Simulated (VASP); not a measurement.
Cs2InAgBr6:

```
CELL_PARAMETERS angstrom
0.00000 5.61200 5.61200
5.61200 0.00000 5.61200
5.61200 5.61200 0.00000
ATOMIC_POSITIONS crystal
Cs 0.75000 0.75000 0.75000
Cs 0.25000 0.25000 0.25000
In 0.00000 0.00000 0.00000
Ag 0.50000 0.50000 0.50000
Br 0.75599 0.24400 0.24400
Br 0.24400 0.24400 0.75599
Br 0.24400 0.75599 0.75599
Br 0.24400 0.75599 0.24400
Br 0.75599 0.24400 0.75599
Br 0.75599 0.75599 0.24400
```

The cell comes from a database or a generator and needn't be the stable form of this composition.

```yaml
Program: VASP 6.6.1
Task: relaxation of cell and atoms
Functional: LDA
Potentials_or_basis: VASP PAW LDA potentials, release 64 (Cs_sv, In_d, Ag, Br)
Cutoff: 600 eV
k_mesh: 4 × 4 × 4
Occupations: gaussian, width 0.03 eV
Spin: no spin polarisation
```

At the start: pressure -3.2 GPa; volume 35.35 Å³/atom.

Task: Where does the relaxation end?

Result: Over 7 steps the energy falls by 53.1 meV/atom and the volume is 30.93 Å³/atom (-12.5 %); space group Fm-3m (No. 225, to 0.05 Å).

Step by step:
| step | energy change (eV) | largest force (eV/Å) | pressure (GPa) | volume (Å³) |
| --- | --- | --- | --- | --- |
| 1 | 0.0000 | 0.0257 | -3.24 | 353.49 |
| 2 | -0.4639 | 0.3308 | -0.65 | 318.12 |
| 3 | -0.4767 | 0.3944 | -0.01 | 312.25 |
| 4 | -0.5142 | 0.2313 | 0.00 | 310.36 |
| 5 | -0.5303 | 0.0223 | 0.09 | 308.25 |
| 6 | -0.5304 | 0.0088 | 0.10 | 308.12 |
| 7 | -0.5306 | 0.0024 | -0.04 | 309.28 |

Final structure:
```xyz
10
Lattice="0.0000 5.3675 5.3675 5.3675 0.0000 5.3675 5.3675 5.3675 0.0000" Properties=species:S:1:pos:R:3 pbc="T T T"
Cs    8.0513    8.0513    8.0513
Cs    2.6838    2.6838    2.6838
In    0.0000    0.0000    0.0000
Ag    5.3675    5.3675    5.3675
Br    2.6643    5.3675    5.3675
Br    5.3675    5.3675    2.6643
Br    8.0708    5.3675    5.3675
Br    5.3675    2.6643    5.3675
Br    5.3675    8.0708    5.3675
Br    5.3675    5.3675    8.0708
```

Cost: the LDA cell relaxation behind this (10 atoms in its input) needed 5.6 min of wall time on 2 MPI ranks of AMD EPYC 9R45 (Zen 5). Launch command: `mpirun -np 2 vasp_std > vasp.out`. The host was shared with other jobs.
